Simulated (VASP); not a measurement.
# ScAlN2 (P1) in VASP: further runs, part 2 of 2

VASP 6.6.1.

## 3. Single point, PBE

The input, INCAR:

```
SYSTEM = ScAlN2
  PREC = Accurate
  ENCUT = 460
  EDIFF = 1E-7
  ISMEAR = 0
  SIGMA = 0.05
  LREAL = .FALSE.
  LASPH = .TRUE.
  NELM = 100
  ALGO = Normal
  ISIF = 2
  LWAVE = .FALSE.
  LCHARG = .FALSE.
  GGA = PE
  ADDGRID = .FALSE.
```

The input, KPOINTS:

```
Automatic mesh
0
G
  6 6 6
  0 0 0
```

The input, POSCAR:

```
ScAlN2
1.0
   -2.1994840000      2.1994840000      4.1986215000
    2.1994840000     -2.1994840000      4.1986215000
    2.1994840000      2.1994840000     -4.1986215000
Sc Al N
2 2 4
Direct
    0.0249300000      0.0218680000      0.0351080000
    0.7198370000      0.2671030000      0.4923180000
    0.4765170000      0.5115960000     -0.0129080000
    0.2484910000      0.7593750000      0.5245910000
    0.7367600000      0.7096570000     -0.0236770000
    0.0068390000      0.5017400000      0.4914030000
    0.2796040000      0.2446150000      0.0075380000
    0.4969160000      0.9859050000      0.4975910000
```

Potentials or basis: VASP PAW PBE potentials, release 64 (Sc_sv, Al, N).

The run is started by

```sh
$ cat potpaw_PBE.64/Sc_sv/POTCAR potpaw_PBE.64/Al/POTCAR potpaw_PBE.64/N/POTCAR > POTCAR
$ mpirun -np 1 vasp_std > vasp.out
```

OUTCAR:

```text
SYSTEM = ScAlN2
   PREC = Accurate
   ENCUT = 460
   EDIFF = 1E-7
   ISMEAR = 0
   LREAL = .FALSE.
   LASPH = .TRUE.
   NELM = 100
   ISIF = 2
   GGA = PE

 Found    112 irreducible k-points:

 Following reciprocal coordinates:
            Coordinates               Weight
  0.000000  0.000000  0.000000      1.000000
  0.166667  0.000000 -0.000000      2.000000
  0.000000  0.166667 -0.000000      2.000000
  0.000000  0.166667 -0.166667      2.000000
  0.166667  0.000000 -0.166667      2.000000
  0.333333  0.000000  0.000000      2.000000
   k-points           NKPTS =    112   k-points in BZ     NKDIM =    112   number of bands    NBANDS=     29
   number of dos      NEDOS =    301   number of ions     NIONS =      8
   total plane-waves  NPLWV =  64000
   dimension x,y,z NGX =    40 NGY =   40 NGZ =   40
   dimension x,y,z NGXF=    80 NGYF=   80 NGZF=   80
   ions per type =               2   2   4
   NGX,Y,Z   is equivalent  to a cutoff of  12.73, 12.73, 12.73 a.u.
   NGXF,Y,Z  is equivalent  to a cutoff of  25.45, 25.45, 25.45 a.u.
 SYSTEM =  ScAlN2
   PREC   = accura    normal or accurate (medium, high low for compatibility)
   ISTART =      0    job   : 0-new  1-cont  2-samecut
   ICHARG =      2    charge: 1-file 2-atom 10-const
[... 66 lines left out ...]
      2     -40.4925      2.00000
      3     -19.7779      2.00000
      4     -19.5866      2.00000
      5     -19.5631      2.00000
      6     -19.3005      2.00000
[... 181 lines left out ...]
     28      11.8019      0.00000
     29      11.9496      0.00000

 [... further k-points ...]

------------------------ aborting loop because EDIFF is reached ----------------------------------------

  FORCE on cell =-STRESS in cart. coord.  units (eV):
  Direction    XX          YY          ZZ          XY          YZ          ZX
  --------------------------------------------------------------------------------------
  -------------------------------------------------------------------------------------
  Total        2.7172626      2.2733825      0.9928034      0.2699164      1.5371018      0.0111387
  in kB       53.5838435     44.8306226     19.5778727      5.3226945     30.3113227      0.2196530
  external PRESSURE =      39.3307796 kB  Pullay stress =       0.0000000 kB

 VOLUME and BASIS-vectors are now :
 -----------------------------------------------------------------------------
  energy-cutoff  :      460.00
  volume of cell :       81.25
      direct lattice vectors                 reciprocal lattice vectors
    -2.199484000  2.199484000  4.198621500     0.000000000  0.227326046  0.119086705
     2.199484000 -2.199484000  4.198621500     0.227326046  0.000000000  0.119086705
     2.199484000  2.199484000 -4.198621500     0.227326046  0.227326046  0.000000000

 POSITION                                       TOTAL-FORCE (eV/Angst)
 -----------------------------------------------------------------------------------
      0.07048      0.08395      0.04908        -0.716244     -1.513753     -1.376697
      0.08706      2.07863      2.07673        -1.349780      2.547830      0.778454
      2.24825      2.09394      0.00429         0.004392      0.844334     -0.342172
      2.27751      0.03015      2.02909        -0.145731     -0.343782      1.027221
      2.08779      2.20702      1.97375         2.075574      0.038900      0.075924
      2.16936     -0.00769      0.07212         0.665082      0.654143      0.290515
     -0.06038      0.09354      2.16935        -0.235768     -2.052412      0.579880
      2.16997      0.01892      4.13661        -0.297525     -0.175260     -1.033126
 -----------------------------------------------------------------------------------
    total drift:                                0.000352     -0.000037     -0.000120

  FREE ENERGIE OF THE ION-ELECTRON SYSTEM (eV)
  ---------------------------------------------------
  free  energy   TOTEN  =       -64.2230949956 eV

  energy  without entropy=      -64.2230949956  energy(sigma->0) =      -64.22309500
```

OSZICAR:

```text
N       E                     dE             d eps       ncg     rms          rms(c)
DAV:   1     0.621928205559E+03    0.62193E+03   -0.20131E+04  6512   0.158E+03
DAV:   2     0.413297917814E+02   -0.58060E+03   -0.56934E+03  7392   0.577E+02
DAV:   3    -0.700086716555E+02   -0.11134E+03   -0.10600E+03 11038   0.204E+02
DAV:   4    -0.767472091479E+02   -0.67385E+01   -0.67011E+01 10256   0.529E+01
DAV:   5    -0.768817461033E+02   -0.13454E+00   -0.13402E+00 10248   0.927E+00    0.257E+01
DAV:   6    -0.642224043532E+02    0.12659E+02   -0.70745E+01  9952   0.610E+01    0.106E+01
DAV:   7    -0.643157445244E+02   -0.93340E-01   -0.34888E+00 10320   0.162E+01    0.699E+00
DAV:   8    -0.642419971040E+02    0.73747E-01   -0.54865E-01  9400   0.539E+00    0.993E-01
DAV:   9    -0.642243368955E+02    0.17660E-01   -0.69760E-02 10128   0.173E+00    0.495E-01
DAV:  10    -0.642229851867E+02    0.13517E-02   -0.13699E-02  9816   0.103E+00    0.140E-01
DAV:  11    -0.642230900798E+02   -0.10489E-03   -0.99361E-04 11016   0.279E-01    0.636E-02
DAV:  12    -0.642230975300E+02   -0.74502E-05   -0.17395E-04  9528   0.112E-01    0.226E-02
DAV:  13    -0.642230975344E+02   -0.43810E-08   -0.62128E-05 10696   0.808E-02    0.170E-02
DAV:  14    -0.642230952344E+02    0.23000E-05   -0.19694E-05  9944   0.372E-02    0.521E-03
DAV:  15    -0.642230950312E+02    0.20316E-06   -0.36952E-06 10312   0.133E-02    0.207E-03
DAV:  16    -0.642230949956E+02    0.35570E-07   -0.42623E-07  6640   0.704E-03
   1 F= -.64223095E+02 E0= -.64223095E+02  d E =-.194480E-15
```

stdout:

```text
POSCAR found type information on POSCAR ScAlN
 POSCAR found :  3 types and       8 ions
 scaLAPACK will be used
 LDA part: xc-table for (Slater+PW92), standard interpolation
 POSCAR, INCAR and KPOINTS ok, starting setup
 FFT: planning ... GRIDC
 FFT: planning ... GRID_SOFT
 FFT: planning ... GRID
 WAVECAR not read
 entering main loop
```

Run time: 4.6 min. Hardware: 1 thread of AMD EPYC 9R14 (Zen 4), shared host; peak memory 0.34 GiB.

The run converged, but some of its settings lie outside the range that counts as converged, so its numbers aren't taken as properties of the crystal.

Results:

| Property | Result |
| --- | --- |
| Free energy | -64.2231 eV |
| Pressure | 3.9 GPa |
| Largest force | 2.987 eV/Å |
| Band gap on the k mesh | 1.33 eV, indirect (least direct gap 1.78 eV) |

Caveat: the cutoff is under 1.25 times the usual one of these potentials, so pressure, stress and relaxed cells hold a basis-set (Pulay) error.

## 4. Single point, PBE

Changes to INCAR since step 3:

```diff
@@ -1,4 +1,4 @@
 SYSTEM = ScAlN2
-  PREC = Accurate
-  ENCUT = 460
+  PREC = Low
+  ENCUT = 520
   EDIFF = 1E-7
```

KPOINTS is that of step 3.

POSCAR is that of step 3.

The run is started by

```sh
$ cat potpaw_PBE.64/Sc_sv/POTCAR potpaw_PBE.64/Al/POTCAR potpaw_PBE.64/N/POTCAR > POTCAR
$ mpirun -np 1 vasp_std > vasp.out
```

It took 2.5 min on 1 thread of AMD EPYC 9R14 (Zen 4), shared host; peak memory 0.27 GiB.

These settings aren't checked as converged: the numbers below hold their error.

What came out:

| Quantity | Value |
| --- | --- |
| Free energy | -64.2158 eV |
| Pressure | 4.5 GPa |
| Largest force | 2.987 eV/Å |
| Band gap on the k mesh | 1.33 eV, indirect (least direct gap 1.78 eV) |

## 5. Single point, PBE

Changes to INCAR since step 4:

```diff
@@ -1,3 +1,3 @@
 SYSTEM = ScAlN2
-  PREC = Low
+  PREC = Accurate
   ENCUT = 520
@@ -6,3 +6,3 @@
   SIGMA = 0.05
-  LREAL = .FALSE.
+  LREAL = Auto
   LASPH = .TRUE.
```

KPOINTS is that of step 4.

POSCAR is that of step 4.

The run is started by

```sh
$ cat potpaw_PBE.64/Sc_sv/POTCAR potpaw_PBE.64/Al/POTCAR potpaw_PBE.64/N/POTCAR > POTCAR
$ mpirun -np 1 vasp_std > vasp.out
```

Wall time 8.9 min (1 thread of AMD EPYC 9R14 (Zen 4), shared host); peak memory 0.31 GiB.

These settings aren't checked as converged: the numbers below hold their error.

What came out:

```
Free energy            : -64.2149 eV
Pressure               : 4.5 GPa
Largest force          : 2.985 eV/Å
Band gap on the k mesh : 1.33 eV, indirect (least direct gap 1.78 eV)
```

## 6. Single point, PBE

Changes to INCAR since step 5:

```diff
@@ -2,3 +2,3 @@
   PREC = Accurate
-  ENCUT = 520
+  ENCUT = 460
   EDIFF = 1E-7
@@ -6,3 +6,3 @@
   SIGMA = 0.05
-  LREAL = Auto
+  LREAL = .FALSE.
   LASPH = .TRUE.
```

The input, KPOINTS:

```
Automatic mesh
0
G
  7 7 7
  0 0 0
```

POSCAR is that of step 5.

Potentials or basis: VASP PAW PBE potentials, release 64 (Sc_sv, Al, N).

The run is started by

```sh
$ cat potpaw_PBE.64/Sc_sv/POTCAR potpaw_PBE.64/Al/POTCAR potpaw_PBE.64/N/POTCAR > POTCAR
$ mpirun -np 1 vasp_std > vasp.out
```

OUTCAR:

```text
SYSTEM = ScAlN2
   PREC = Accurate
   ENCUT = 460
   EDIFF = 1E-7
   ISMEAR = 0
   LREAL = .FALSE.
   LASPH = .TRUE.
   NELM = 100
   ISIF = 2
   GGA = PE

 Found    172 irreducible k-points:

 Following reciprocal coordinates:
            Coordinates               Weight
  0.000000  0.000000  0.000000      1.000000
  0.142857  0.000000 -0.000000      2.000000
  0.000000  0.142857 -0.000000      2.000000
  0.000000  0.142857 -0.142857      2.000000
  0.142857  0.000000 -0.142857      2.000000
[... 276 lines left out ...]
  Total        2.7168767      2.2727025      0.9920077      0.2698265      1.5371574      0.0112157
  in kB       53.5762335     44.8172123     19.5621815      5.3209218     30.3124195      0.2211710
  external PRESSURE =      39.3185425 kB  Pullay stress =       0.0000000 kB

 VOLUME and BASIS-vectors are now :
 -----------------------------------------------------------------------------
  energy-cutoff  :      460.00
  volume of cell :       81.25
      direct lattice vectors                 reciprocal lattice vectors
    -2.199484000  2.199484000  4.198621500     0.000000000  0.227326046  0.119086705
     2.199484000 -2.199484000  4.198621500     0.227326046  0.000000000  0.119086705
     2.199484000  2.199484000 -4.198621500     0.227326046  0.227326046  0.000000000

 POSITION                                       TOTAL-FORCE (eV/Angst)
 -----------------------------------------------------------------------------------
      0.07048      0.08395      0.04908        -0.716319     -1.514367     -1.377004
      0.08706      2.07863      2.07673        -1.349674      2.548193      0.778323
      2.24825      2.09394      0.00429         0.004423      0.844184     -0.342167
      2.27751      0.03015      2.02909        -0.145694     -0.343661      1.027146
      2.08779      2.20702      1.97375         2.075500      0.038536      0.076187
      2.16936     -0.00769      0.07212         0.665044      0.654622      0.290550
     -0.06038      0.09354      2.16935        -0.235807     -2.052457      0.579766
      2.16997      0.01892      4.13661        -0.297472     -0.175050     -1.032800
 -----------------------------------------------------------------------------------
    total drift:                                0.000331     -0.000007     -0.000192

  FREE ENERGIE OF THE ION-ELECTRON SYSTEM (eV)
  ---------------------------------------------------
  free  energy   TOTEN  =       -64.2229686034 eV

  energy  without entropy=      -64.2229686034  energy(sigma->0) =      -64.22296860
```

stdout:

```text
POSCAR found type information on POSCAR ScAlN
 POSCAR found :  3 types and       8 ions
 scaLAPACK will be used
 LDA part: xc-table for (Slater+PW92), standard interpolation
 POSCAR, INCAR and KPOINTS ok, starting setup
 FFT: planning ... GRIDC
 FFT: planning ... GRID_SOFT
 FFT: planning ... GRID
 WAVECAR not read
 entering main loop
```

It took 7.3 min on 1 thread of AMD EPYC 9R14 (Zen 4), shared host; peak memory 0.42 GiB.

These settings aren't checked as converged: the numbers below hold their error.

Results:

* Free energy: -64.2230 eV
* Pressure: 3.9 GPa
* Largest force: 2.987 eV/Å
* Band gap on the k mesh: 1.42 eV, indirect (least direct gap 1.78 eV)

Caveat: the cutoff is under 1.25 times the usual one of these potentials, so pressure, stress and relaxed cells hold a basis-set (Pulay) error; an odd mesh through Γ misses points on the zone boundary, where band edges often lie.
